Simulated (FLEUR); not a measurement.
RbCl:

```xyz
2
Lattice="3.9360 0.0000 0.0000 0.0000 3.9360 0.0000 0.0000 0.0000 3.9360" Properties=species:S:1:pos:R:3 pbc="T T T"
Rb    0.0000    0.0000    0.0000
Cl    1.9680    1.9680    1.9680
```

Measurements of this composition are mostly on another form, of space group No. 225.

```yaml
Program: FLEUR MaX-R8.1 (later development tree)
Task: single point
Functional: PBE
Potentials_or_basis: all-electron
Basis: FLAPW
Kmax: 4.1 1/bohr
k_mesh: 7 × 7 × 7
Occupations: fermi-dirac, width 0.05 eV
Spin: no spin polarisation
Gmax: 12.7 1/bohr
Muffin-tin_radii: Rb 2.66, Cl 2.66 bohr
lmax: Rb 11, Cl 11
Local_orbitals_a_species: Rb 5, Cl 4
Max_iterations: 60
Mixing_factor: 0.05
Mixer: Anderson
Mixer_history: 15
Density_convergence: 1e-05 me/bohr^3
```

On this cell: largest force zero by symmetry; band gap on the k mesh 4.99 eV, indirect (least direct gap 5.07 eV).

The same run follows on a disturbed copy (atoms moved at random, drawn with an rms of 0.05 Å):

```xyz
2
Lattice="3.9360 0.0000 0.0000 0.0000 3.9360 0.0000 0.0000 0.0000 3.9360" Properties=species:S:1:pos:R:3 pbc="T T T"
Rb    0.0272    0.0395   -0.0233
Cl    1.9982    2.0258    2.0123
```

**Question.** What changes?

**Answer.** The energy moves by +1.1 meV/atom; largest force 0.065 eV/Å; band gap on the k mesh 4.99 eV, indirect (least direct gap 5.06 eV).

Forces in eV/Å, atoms in the order of the input:
```
Rb   0.001  0.016  0.063
Cl  -0.003 -0.017 -0.061
```

Caveats: an odd mesh through Γ misses points on the zone boundary, where band edges often lie.

Of two timed runs behind this (PBE single point; inputs of 2 atoms), the shorter took 42 s of wall time and the longer 17 min, on one thread of Arm Neoverse V2. Launch command: `inpgen -f crystal.txt -profile fastHighL; fleur_MPI`. The hosts were shared, so the times are rough.
